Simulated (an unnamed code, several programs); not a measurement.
BP (P6_3mc) from a database structure, relaxed with PBE in the unnamed code (plane waves, PAW): space group P6_3mc (No. 186), hexagonal; a = 3.200 Å, c = 5.305 Å in the conventional setting, 11.76 Å³ an atom. B is surrounded by 4 P at 1.96–1.99 Å; P is surrounded by 4 B at 1.96–1.99 Å. The cell was then scaled with its shape and fractional coordinates held, which makes it stiffer than a relaxed compression. Calculated for a static, non-magnetic cell.

```csv
V (Å³/atom),E (meV/atom)
11.054,23.79
11.760,0.00
12.113,5.08
12.465,19.48
```

Question: Pass a cubic E = c₀ + c₁u + c₂u² + c₃u³, with u = V − 11.848 Å³, through these points.

Answer: c₀ = 0.31, c₁ = +7.259, c₂ = 42.000, c₃ = -5.5240 (meV and Å³).

Question: Where is the minimum, and what bulk modulus follows?

Answer: dE/du = 0 at u = -0.085, so V₀ = 11.76 Å³. B = V₀ d²E/dV² = 11.76 × (2c₂ + 6c₃u) = 11.76 × 86.818 = 1021 meV/Å³, and 1 meV/Å³ is 0.16022 GPa: 164 GPa. A third-order Birch-Murnaghan fit to all five points gives 11.76 Å³ and 163 GPa.

Question: Predict the energy and the pressure at the withheld volume, 11.407 Å³.

Answer: With u = -0.441: E ≈ 5.75 meV and P = −dE/dV ≈ +5.29 GPa. The run gives 5.68 meV and, from its stress, +5.26 GPa.

Run times: 5 of the runs behind this (PBE single point; inputs of 4 atoms) took 1.3 to 1.4 s of wall time each (median 1.3 s), on 2 threads of Arm Neoverse V1. Launch command: `dft run input.yaml --threads 2 --pin off --max-ram 2764MiB --backend cpu --events-out ev --progress --plain --runs-dir out`. The hosts were shared, so the times are rough. The unnamed code was a development build.
